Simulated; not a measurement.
# BaTiO$_{3}$: a faulty run and its cure

Intended: BaTiO$_{3}$, PBE, plane waves and PAW. The input:

```yaml
crystal:
  lattice:
    - [3.9841, 0.0, 0.0]
    - [0.0, 2.83705, 2.8458]
    - [0.0, -2.83705, 2.8458]
  atoms:
    - { symbol: Ba, position: [0.0138011806, 0.0561166002, 0.0147252315] }
    - { symbol: Ti, position: [0.5328663837, 0.4414187065, 0.5196417229] }
    - { symbol: O, position: [-0.0263331701, 0.5128668612, 0.4591433742] }
    - { symbol: O, position: [0.5443784936, 0.5066139691, 0.9860215468] }
    - { symbol: O, position: [0.5653292408, 0.9919850691, 0.5292642665] }
basis:
  ecutwfc: 420
kpoints:
  mp_grid: { grid: [6, 6, 6] }
hamiltonian:
  xc: pbe
scf:
  occupations: { method: gaussian, width: 0.02 }
output:
  forces: true
  stress: true
  eigenvalues: true
relax:
  adjacent_minimum: "off"
  f_tol: 0.005
  max_steps: 2
  cell: { stress_tol: 0.05 }
```

Command:

```bash
dft run input.yaml --threads 1 --pin off --max-ram 2560MiB --backend cpu --events-out ev --progress --plain --runs-dir out
```

The program printed (HF is the Harris–Foulkes energy, dr2 the density residual in eV):

```text
Basis set: ecut = 420 eV, 1249 PW (Γ), exchange–correlation on 54×54×54 points (8 copies of the dense FFT grid, shifted against one another)
Bands: 25, of which v1, the nominal top of the filled ones, is band 20 counted from 1 (19 counted from 0)
Symmetry: 1 space group operations
Space group: P1 (ITA 1), of the structure as read, at distance tolerance 4.0e-5 Å
k-points: 112 of 216 (time reversal used)
Initial density: superposition of atomic densities, corrected by the library's trained network
SCF iter   1: HF=-10158.599545 eV  Δρ=2.16e-3  dr2=1.32e-3
SCF iter   2: HF=-10158.599993 eV  Δρ=1.08e-3  dr2=2.94e-4
SCF iter   3: HF=-10158.600234 eV  Δρ=2.54e-4  dr2=3.78e-5
SCF iter   4: HF=-10158.599987 eV  Δρ=7.15e-5  dr2=3.81e-6
   ...
SCF 1 converged in 6 iterations: F = -10158.599987 eV  dr2 = 1.46e-8
relax step   1: F+E_penalty+E_count = -10158.59998724 eV  Δ(F+E_penalty+E_count) = +0.000e0 eV  max|allowed force component| = 2.628e0 eV/Å  Δτ_max = 0.0000 Å  P = +11.066 GPa  Ω = 64.333 Å³  (6 SCF iters, dr2 threshold 1.00e-7 eV, accepted)
Crystal: 5 atoms, lattice volume = 67.203 Å³
Basis set: ecut = 420 eV, 1341 PW (Γ), exchange–correlation on 54×54×54 points (8 copies of the dense FFT grid, shifted against one another)
Initial density: handed on by an earlier stage of this run
SCF iter   8: HF=-10159.512829 eV  Δρ=2.90e-6  dr2=4.78e-9
SCF iter   9: HF=-10159.512829 eV  Δρ=8.30e-7  dr2=4.94e-10
SCF iter  10: F=-10159.512829 eV  HF=-10159.512829 eV  Δρ=2.11e-7  dr2=4.16e-11
SCF 2 converged in 10 iterations: F = -10159.512829 eV  dr2 = 4.16e-11
relax step   2: F+E_penalty+E_count = -10159.51282900 eV  Δ(F+E_penalty+E_count) = -9.128e-1 eV  max|allowed force component| = 7.371e-1 eV/Å  Δτ_max = 0.1972 Å  P = +0.432 GPa  Ω = 67.203 Å³  energy of the carried Pulay correction = -9.685e-3 eV  (10 SCF iters, accepted)
Step failed. What follows is not a result of the run: it is the report of the last solve that finished, which converged after 10 SCF iterations.
Free energy (F): -10159.512829 eV
E sigma→0 (E₀):  -10159.512829 eV
Fermi energy:    10.853323 eV
--- Forces (eV/Å), atoms counted from 1 ---
  atom   1  Ba     0.29890805    -0.22224702    -0.30925871
  atom   2  Ti    -0.18309040     0.11586377     0.40326272
  atom   3  O      0.73707565    -0.12770012     0.34595383
  atom   4  O     -0.30228797     0.14703719     0.01734321
  atom   5  O     -0.55060635     0.08705625    -0.45730135
--- Stress (GPa, compression-positive) ---
        0.747920       0.134680       0.127492
        0.134680      -0.110058       1.755645
        0.127493       1.755644      -0.929293
  P = ⅓ Tr σ = -0.0971 GPa (-0.971 kbar)
```

**Question.** Which fault does the input hold?
A. A smearing wider than the gap allows
B. A relaxation cut at too few steps
C. Spin-orbit coupling without non-collinear spin
D. Too few SCF iterations allowed
E. A functional's name that the program doesn't know

**Answer.** B. Forces or stress still stood over their tolerances at the last step allowed. The cure is more steps.

The change to the input:

```diff
 relax:
-  max_steps: 2
+  max_steps: 100
```

The mended run converges, with a largest force of 0.004 eV/Å, a gap on the mesh of 2.62 eV.

The mended run took 6.2 min on 1 thread of Intel(R) Xeon(R) Processor @ 2.50GHz (Skylake/Cascade Lake), on a shared host, peak memory 0.53 GiB.